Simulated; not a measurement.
## Two inputs for K3Nb3Si2O13

This input was run with an electronic-structure code:

```yaml
crystal:
  lattice:
    - [9.012, 0.0, 0.0]
    - [-4.506, 7.8046209389, 0.0]
    - [0.0, 0.0, 8.027]
  atoms:
    - { symbol: K, position: [0.3811502872, 0.9669123506, 0.25] }
    - { symbol: K, position: [0.5857620635, 0.6188497128, 0.25] }
    - { symbol: K, position: [0.0330876494, 0.4142379365, 0.25] }
    - { symbol: K, position: [0.9669123506, 0.3811502872, 0.75] }
    - { symbol: K, position: [0.6188497128, 0.5857620635, 0.75] }
    - { symbol: K, position: [0.4142379365, 0.0330876494, 0.75] }
    - { symbol: Nb, position: [0.7618001263, 0.0, 0.0] }
    - { symbol: Nb, position: [0.2381998737, 0.2381998737, 0.5] }
    - { symbol: Nb, position: [0.0, 0.7618001263, 0.0] }
    - { symbol: Nb, position: [0.7618001263, 0.0, 0.5] }
    - { symbol: Nb, position: [0.2381998737, 0.2381998737, 0.0] }
    - { symbol: Nb, position: [0.0, 0.7618001263, 0.5] }
    - { symbol: Si, position: [0.3333333333, 0.6666666667, 0.9535763736] }
    - { symbol: Si, position: [0.3333333333, 0.6666666667, 0.5464236264] }
    - { symbol: Si, position: [0.6666666667, 0.3333333333, 0.4535763736] }
    - { symbol: Si, position: [0.6666666667, 0.3333333333, 0.0464236264] }
    - { symbol: O, position: [0.6666666667, 0.3333333333, 0.25] }
    - { symbol: O, position: [0.3333333333, 0.6666666667, 0.75] }
    - { symbol: O, position: [0.7584315398, 0.0114513672, 0.25] }
    - { symbol: O, position: [0.2530198274, 0.2415684602, 0.25] }
    - { symbol: O, position: [0.9885486328, 0.7469801726, 0.25] }
    - { symbol: O, position: [0.0114513672, 0.7584315398, 0.75] }
    - { symbol: O, position: [0.2415684602, 0.2530198274, 0.75] }
    - { symbol: O, position: [0.7469801726, 0.9885486328, 0.75] }
    - { symbol: O, position: [0.1817062586, 0.0, 0.0] }
    - { symbol: O, position: [0.8182937414, 0.8182937414, 0.5] }
    - { symbol: O, position: [0.0, 0.1817062586, 0.0] }
    - { symbol: O, position: [0.1817062586, 0.0, 0.5] }
    - { symbol: O, position: [0.8182937414, 0.8182937414, 0.0] }
    - { symbol: O, position: [0.0, 0.1817062586, 0.5] }
    - { symbol: O, position: [0.6870898979, 0.176094025, 0.9795325786] }
    - { symbol: O, position: [0.4890041271, 0.3129101021, 0.5204674214] }
    - { symbol: O, position: [0.823905975, 0.5109958729, 0.9795325786] }
    - { symbol: O, position: [0.6870898979, 0.176094025, 0.5204674214] }
    - { symbol: O, position: [0.4890041271, 0.3129101021, 0.9795325786] }
    - { symbol: O, position: [0.823905975, 0.5109958729, 0.5204674214] }
    - { symbol: O, position: [0.176094025, 0.6870898979, 0.4795325786] }
    - { symbol: O, position: [0.3129101021, 0.4890041271, 0.0204674214] }
    - { symbol: O, position: [0.5109958729, 0.823905975, 0.4795325786] }
    - { symbol: O, position: [0.176094025, 0.6870898979, 0.0204674214] }
    - { symbol: O, position: [0.3129101021, 0.4890041271, 0.4795325786] }
    - { symbol: O, position: [0.5109958729, 0.823905975, 0.0204674214] }
kpoints:
  mp_grid: { grid: [3, 3, 3] }
scf:
  occupations: { method: methfessel_paxton, width: 0.025 }
hamiltonian:
  xc: pbesol
  pseudopotentials: { kind: paw }
output:
  forces: true
  stress: true
  populations: true
  efg:
    quadrupole_moments_barn: { K: 0.0603, Nb: -0.32, O: -0.02558 }
    contact_densities: true
  write_density: true
  write_potential: true
  elf: true
  volumetric_format: npy
accuracy: high
```

It converged. Of its output the block on the nuclei alone is shown, without the SCF iterations, energies, forces and stress (one atom of each set):

```
--- PAW observables at the nuclei: V_zz in 10²¹ V/m², potentials from the cell's mean, atoms counted from 1 ---
  atom   1  K  V_zz =    -1.205803   η = 0.8284   by run symmetry: allowed   C_q = -1.7581 MHz
            electrostatic potential = -2067.684395 V   contact ρ = 34665.151069 e/Å³
  atom   7  Nb V_zz =    +0.451507   η = 0.1216   by run symmetry: allowed   C_q = -3.4936 MHz
            electrostatic potential = -6131.485630 V   contact ρ = 540057.214998 e/Å³
  atom  13  Si V_zz =    +2.068696   η = 0.0000   by run symmetry: allowed
            electrostatic potential = -1358.682677 V   contact ρ = 12752.861546 e/Å³
  atom  17  O  V_zz =    +9.150559   η = 0.0000   by run symmetry: allowed   C_q = -5.6598 MHz
            electrostatic potential = -621.501099 V   contact ρ = 2139.799100 e/Å³
  atom  19  O  V_zz =    -1.829850   η = 0.6451   by run symmetry: allowed   C_q = +1.1318 MHz
            electrostatic potential = -622.716270 V   contact ρ = 2144.156296 e/Å³
  atom  25  O  V_zz =    -0.992627   η = 0.7486   by run symmetry: allowed   C_q = +0.6140 MHz
            electrostatic potential = -622.324501 V   contact ρ = 2143.945221 e/Å³
  atom  31  O  V_zz =    +5.201410   η = 0.0931   by run symmetry: allowed   C_q = -3.2172 MHz
            electrostatic potential = -622.295782 V   contact ρ = 2141.907018 e/Å³
```

(1) Can these gradients be trusted, and how do they compare with a run on standard settings?

Answers

(1) As results of these settings, within the limits told below. Against the standard input the change is `accuracy`: not typed → high; `hamiltonian.xc`: pbe → pbesol; `scf.occupations.method`: fermi_dirac → methfessel_paxton; `scf.occupations.width`: 0.02 → 0.025. A site carries the number of its first atom; V_zz in 10²¹ V/m².

```tsv
site	V_zz standard	η standard	V_zz here	η here
K	-1.22	0.87	-1.21	0.83
Nb	0.46	0.07	0.45	0.12
Si	2.09	0.00	2.07	0.00
O17	9.38	0.00	9.15	0.00
O19	-1.92	0.77	-1.83	0.65
O25	-1.09	0.93	-0.99	0.75
O31	5.39	0.08	5.20	0.09
```

The largest change of V_zz is on O17, from 9.38 to 9.15. In per cent, |V_zz| changes by -1 on K, -1 on Si, -9 to -2 on O (all sites that start above 0.5). Where |V_zz| stays above 0.1, η moves most on O25, from 0.93 to 0.75.

On the reference run: At this cell the principal stresses reach 6 GPa in size with PBE, which can matter for small gradients. Without spin–orbit coupling (the program notes it for Nb) the gradients can shift by some per cent, and by up to a factor of two, as the program warns.

Of two timed runs behind this (inputs of 42 atoms), the shorter needed 19 s of wall time and the longer 46 s, on 4 threads of AMD EPYC 9R45 (Zen 5). Launch command: `dft run input.yaml --threads 4 --pin off --max-ram 8192MiB --backend cpu --events-out ev --progress --plain --runs-dir out`. The hosts were shared, so the times are rough. The program was a development build.
